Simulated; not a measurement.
Input and command of a plane-wave DFT calculation:

```yaml
crystal:
  lattice:
    - [3.682, 0.0, 0.0]
    - [0.0, 3.682, 0.0]
    - [0.0, 0.0, 3.77405]
  atoms:
    - { symbol: "Y", position: [0.5, 0.5, 0.5] }
    - { symbol: Hg, position: [0.0, 0.0, 0.0] }
basis:
  ecutwfc: 420
kpoints:
  mp_grid: { grid: [14, 14, 14] }
hamiltonian:
  xc: pbesol
scf:
  occupations: { method: gaussian, width: 0.15 }
output:
  forces: true
  stress: true
  eigenvalues: true
```

```bash
dft run input.yaml --threads 1 --pin off --max-ram 2560MiB --backend cpu --events-out ev --progress --plain --runs-dir out
```

Processor: Arm Neoverse V1, 1 thread, on a host shared with other jobs.

Problem. Estimate time, memory and problem size.

Solution. About 13 s on 1 thread of Arm Neoverse V1 (shared host), peak memory 0.49 GiB. It solves 20 bands at 288 k points (the mesh reduced by symmetry) with about 1005 plane waves, in 6 SCF iterations.
